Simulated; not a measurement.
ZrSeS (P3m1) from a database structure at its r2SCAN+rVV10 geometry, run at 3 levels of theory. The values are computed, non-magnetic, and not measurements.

The PBE+SOC input:
```yaml
crystal:
  lattice:
    - [3.7307705675, 0.0, 0.0]
    - [-1.8653852837, 3.2309420872, 0.0]
    - [0.0, 0.0, 6.0270398201]
  atoms:
    - { symbol: Zr, position: [0.6666666667, 0.3333333333, 0.0127782269] }
    - { symbol: Se, position: [0.3333333333, 0.6666666667, 0.7440943552] }
    - { symbol: S, position: [0.0, 0.0, 0.2431274279] }
kpoints:
  mp_grid: { grid: [12, 12, 4] }
  band_path:
    path:
      - [0.0, 0.0, 0.0]
      - [0.5, 0.0, 0.0]
      - [0.3333333333, 0.3333333333, 0.0]
      - [0.0, 0.0, 0.5]
      - [0.5, 0.0, 0.5]
      - [0.3333333333, 0.3333333333, 0.5]
      - [0.0, 0.5, 0.5]
    npoints: 1
hamiltonian:
  xc: pbe
scf:
  occupations: { method: fermi_dirac, width: 0.02 }
  n_extra_bands: 8
magnetization:
  noncollinear: true
  spin_orbit: true
output:
  forces: true
  stress: true
  eigenvalues: true
  write_density: true
  write_potential: true
  elf: true
  volumetric_format: npy
```

Main results, then, where recorded, the levels near the gap in eV from the Fermi energy (columns number the bands from 0), one row a point of the path (Γ, M, K, A, L, H, L):
```
Crystal: 3 atoms, lattice volume = 72.649 Å³
Symmetry: 6 space group operations + 6 with time reversal
Magnetic group: BNS 156.50 (UNI 1280)
```
```
Basis set: ecut = 420 eV, 1389 PW (Γ)
k-points: 69 of 576 (time reversal used)
SCF 1 converged in 10 iterations: F = -10560.362204 eV  dr2 = 4.19e-8
Free energy (F): -10560.362204 eV
Fermi energy:    8.365499 eV
--- Forces (eV/Å), atoms counted from 1 ---
  atom   1  Zr      0.00000      0.00000      0.10855
  atom   2  Se      0.00000      0.00000    -0.13128
  atom   3  S       0.00000      0.00000      0.02266
--- Stress (GPa, compression-positive) ---
        0.980257       0.000000       0.000000
        0.000000       0.980257       0.000000
        0.000000       0.000000       2.160032
  P = ⅓ Tr σ = 1.3735 GPa (13.735 kbar)
```
```tsv
band_26	band_27	band_28	band_29	band_30	band_31	band_32	band_33	band_34	band_35	band_36	band_37	band_38	band_39
-3.251	-3.251	-0.602	-0.602	-0.292	-0.292	-0.239	-0.239	0.899	0.899	0.906	0.906	1.578	1.578
-3.056	-3.056	-3.007	-3.007	-2.372	-2.372	-1.571	-1.571	0.437	0.437	2.479	2.479	2.790	2.790
-3.731	-3.612	-2.806	-2.795	-2.452	-2.414	-2.066	-1.976	1.566	1.576	2.213	2.289	2.609	2.708
-3.213	-3.213	-2.347	-2.347	-0.617	-0.617	-0.397	-0.397	0.870	0.870	0.873	0.873	1.927	1.927
-3.160	-3.160	-2.822	-2.822	-1.423	-1.423	-1.197	-1.197	0.261	0.261	2.475	2.475	2.768	2.768
-3.664	-3.632	-2.685	-2.555	-2.369	-2.287	-2.266	-2.253	1.623	1.627	1.976	2.048	2.142	2.227
-3.160	-3.160	-2.822	-2.822	-1.423	-1.423	-1.197	-1.197	0.261	0.261	2.475	2.475	2.768	2.768
```

The PBE+SOC gap is indirect, 0.50 eV (Γ to L), below the direct gap of 1.14 eV at Γ.

r2SCAN. Against the first input these blocks differ (the band path and keys that only write files left aside):
```yaml
hamiltonian:
  xc: r2scan
scf:
  occupations: { method: fixed }
  n_extra_bands: 4
```
(magnetization left out)

```
Basis set: ecut = 500 eV, 1809 PW (Γ)
k-points: 69 of 576 (time reversal used)
SCF 1 converged in 7 iterations: F = -10584.021488 eV  dr2 = 5.22e-8
Free energy (F): -10584.021488 eV
Fermi energy:    7.778247 eV
--- Forces (eV/Å), atoms counted from 1 ---
  atom   1  Zr      0.00000      0.00000      0.00106
  atom   2  Se      0.00000      0.00000      0.03759
  atom   3  S       0.00000      0.00000    -0.03880
--- Stress (GPa, compression-positive) ---
        0.893341       0.000000       0.000000
        0.000000       0.893341       0.000000
        0.000000       0.000000       0.912754
  P = ⅓ Tr σ = 0.8998 GPa (8.998 kbar)
```
```tsv
band_13	band_14	band_15	band_16	band_17	band_18	band_19
-3.036	-0.052	0.000	0.000	1.566	1.566	2.294
-2.770	-2.730	-2.044	-1.266	1.098	3.197	3.529
-3.351	-2.493	-2.105	-1.710	2.273	2.939	3.370
-2.995	-1.997	-0.157	-0.157	1.534	1.534	2.685
-2.913	-2.514	-0.995	-0.965	0.925	3.188	3.504
-3.345	-2.298	-2.013	-1.980	2.335	2.720	2.904
-2.913	-2.514	-0.995	-0.965	0.925	3.188	3.504
```

The r2SCAN gap is indirect, 0.93 eV (Γ to L), below the direct gap of 1.57 eV at Γ. The mean pressure at these positions is +0.90 GPa, compression counted positive.

PBE0. Against the first input these blocks differ (the band path and keys that only write files left aside):
```yaml
kpoints:
  mp_grid: { grid: [6, 6, 4] }
hamiltonian:
  xc: pbe0
scf:
  occupations: { method: fixed }
  n_extra_bands: 4
```
(magnetization left out)

```
Basis set: ecut = 420 eV, 1389 PW (Γ)
k-points: 24 of 144 (time reversal used)
SCF 1 stopped early in 4 iterations: F = -10559.319612 eV  dr2 = 1.19e-5
SCF 2 stopped early in 7 iterations: F = -10563.801339 eV  dr2 = 8.46e-6
hybrid outer 1: dexx = +2.419e-2 eV, tail = 9.72e-5 eV
SCF 3 converged in 7 iterations: F = -10563.801540 eV  dr2 = 6.17e-10
hybrid outer 2: dexx = +3.707e-6 eV, tail = 5.07e-8 eV, Δε = 3.46e-3 eV, ΔF = 9.94e-3 eV/Å
SCF 4 converged in 2 iterations: F = -10563.801540 eV  dr2 = 2.06e-10
hybrid outer 3: dexx = +7.704e-10 eV, tail = 4.63e-10 eV, Δε = 5.23e-5 eV, ΔF = 2.11e-4 eV/Å
Free energy (F): -10563.801540 eV
Fermi energy:    7.244759 eV
--- Forces (eV/Å), atoms counted from 1 ---
  atom   1  Zr      0.00000      0.00000    -0.01831
  atom   2  Se      0.00000      0.00000      0.17233
  atom   3  S       0.00000      0.00000    -0.15408
--- Stress (GPa, compression-positive) ---
        0.023869       0.000000       0.000000
        0.000000       0.023869       0.000000
        0.000000       0.000000       0.526346
  P = ⅓ Tr σ = 0.1914 GPa (1.914 kbar)
```
```tsv
band_13	band_14	band_15	band_16	band_17	band_18	band_19
-3.372	-0.098	0.000	0.000	2.701	2.701	3.478
-3.096	-3.061	-2.305	-1.424	2.144	4.515	4.843
-3.743	-2.823	-2.376	-1.994	3.467	4.189	4.686
-3.328	-2.241	-0.169	-0.169	2.666	2.666	3.859
-3.248	-2.820	-1.139	-1.121	1.966	4.498	4.825
-3.802	-2.621	-2.257	-2.207	3.554	3.961	4.157
-3.248	-2.820	-1.139	-1.121	1.966	4.498	4.825
```

The PBE0 gap is indirect, 1.97 eV (Γ to L), below the direct gap of 2.70 eV at Γ. The mean pressure at these positions is +0.2 GPa, compression counted positive. The stress of a hybrid is loosely converged here.

The hybrids run on coarser meshes, which limits their stresses and small splittings of levels.

Totals of different functionals, or with and without spin-orbit coupling, can't be compared.

Only the levels marked +SOC include spin-orbit coupling.

The meshes of the hybrids are coarse, so their gaps aren't converged to the digits shown.

Run times: 6 timed runs behind this (inputs of 3 atoms) took 7.6 s to 2.1 min of wall time each (median 38 s), on 2 threads of Arm Neoverse V2. Of these: PBE band structure, 7.6 s; r2SCAN single point, 13 s; r2SCAN+rVV10 relaxation, 76 s; PBE0 single point, 2.1 min. Launch command: `dft run input.yaml --threads 2 --pin off --max-ram 2211MiB --backend cpu --events-out ev --progress --plain --runs-dir out`. The times give a sense of scale, and aren't a controlled comparison. The hosts were shared, and the program was a development build.
